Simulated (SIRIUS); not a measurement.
Ga2O3 in SIRIUS: the effect of potentials

The system is Ga2O3.

```
CELL_PARAMETERS angstrom
2.31792 1.25813 4.47427
-2.55099 1.42870 4.54915
0.03118 -3.00436 4.61371
ATOMIC_POSITIONS crystal
Ga 0.35532 0.35765 0.35486
Ga 0.14258 0.14427 0.14809
Ga 0.64685 0.64193 0.64522
Ga 0.85929 0.85231 0.85450
O 0.55159 0.94818 0.25058
O 0.24989 0.55250 0.94857
O 0.94469 0.25449 0.54970
O 0.44761 0.05485 0.74695
O 0.74922 0.44350 0.05594
O 0.05295 0.75033 0.44558
```

Alike in all runs:

| Property | Result |
| --- | --- |
| Program | SIRIUS 7.12.0 |
| Task | single point |
| Functional | PBE |
| k mesh | 3 × 3 × 3 |
| Occupations | fermi-dirac, width 0.05 eV |
| Spin | no spin polarisation |

```tsv
potentials	cutoff	gap on the mesh (eV)	pressure (GPa)	largest force (eV/Å)
PseudoDojo 0.4.1 PBE standard (scalar relativistic)	1152 eV	2.79	11.7	0.97
JTH 2.0 PBE (PAW)	611 eV	2.74	12.3	0.97
SPMS 1.0 PBE (norm-conserving)	1152 eV	?	?	?
PseudoDojo 0.4 PBE stringent (scalar relativistic)	1558 eV	2.79	11.2	0.96
PseudoDojo 0.5 PBE standard (scalar relativistic)	1152 eV	2.79	11.7	0.97
GBRV 1.5 PBE (ultrasoft)	557 eV	2.78	12.2	0.99
SSSP 1.3.0 PBE efficiency	960 eV	2.75	11.8	0.99
```

Task: What does the run with potentials SPMS 1.0 PBE (norm-conserving) give?

Result: gap on the mesh 2.79 eV; pressure 12.1 GPa; largest force 0.98 eV/Å.

Caveats: all runs use coarse meshes; an odd mesh through Γ misses points on the zone boundary, where band edges often lie.

The runs don't all hold the same shells in valence.

Run times: 7 timed runs behind this (PBE single point; inputs of 10 atoms) took 64 s to 4.2 min of wall time each (median 97 s), on 4 threads of AMD EPYC 9R14 (Zen 4). The hosts were shared with other jobs.
